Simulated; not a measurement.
Crystal: SrCo2P2.

```
Sr Co P
1.0
    -1.89700    1.89700    5.80500
     1.89700   -1.89700    5.80500
     1.89700    1.89700   -5.80500
Sr Co P
1 2 2
Direct
  0.00000 0.00000 0.00000
  0.25000 0.75000 0.50000
  0.75000 0.25000 0.50000
  0.64750 0.64750 0.00000
  0.35250 0.35250 0.00000
```

```yaml
Program: an electronic-structure code
Task: single point
Functional: PBE
Potentials_or_basis: built-in PAW
Cutoff: "420 eV (not typed: the program's choice for these potentials)"
k_mesh: 10 × 10 × 10
Occupations: fermi-dirac, width 0.05 eV
Spin: collinear spin, ferromagnetic start
Starting_moments: "[0.0, 2.0, 2.0, 0.0, 0.0] μB"
```

On this cell: pressure -2.2 GPa; largest force 0.614 eV/Å; net moment 0.68 μB per cell; site moments Sr +0.00; Co +0.34; P -0.00 μB; band gap on the k mesh none (metal or under the smearing width).

The same run follows on a disturbed copy (atoms moved at random, drawn with an rms of 0.05 Å):

```
Sr Co P
1.0
    -1.89700    1.89700    5.80500
     1.89700   -1.89700    5.80500
     1.89700    1.89700   -5.80500
Sr Co P
1 2 2
Direct
  0.00157 0.00492 0.00258
  0.23263 0.74603 0.48209
  0.75996 0.23944 0.49752
  0.64705 0.63891 0.99679
  0.34601 0.35394 0.98964
```

Task: What changes?

Result: The energy (extrapolated to zero smearing) moves by +22.2 meV/atom; pressure -2.9 GPa; largest force 1.064 eV/Å; net moment 0.60 μB per cell; site moments Sr +0.00; Co +0.30; P -0.00 μB; band gap on the k mesh none (metal or under the smearing width).

Forces in eV/Å, atoms in the order of the input:
```
Sr  -0.086 -0.032 -0.108
Co  -0.114  0.817  0.240
Co   0.310 -0.805 -0.131
P   -0.064 -0.449  0.953
P   -0.046  0.469 -0.954
```

Stress tensor (GPa, compression positive):
```
-3.33 -0.09  0.11
-0.09 -2.45  1.68
 0.11  1.68 -2.84
```

Of two timed runs behind this (PBE single point; inputs of 5 atoms), the shorter needed 19 s of wall time and the longer 4 min, on 2 threads of AMD EPYC 7B13 (Zen 3). Launch command: `dft run input.yaml --threads 2 --pin off --max-ram 5120MiB --backend cpu --events-out ev --progress --plain --runs-dir out`. The hosts were shared, so the times are rough. The program was a development build.
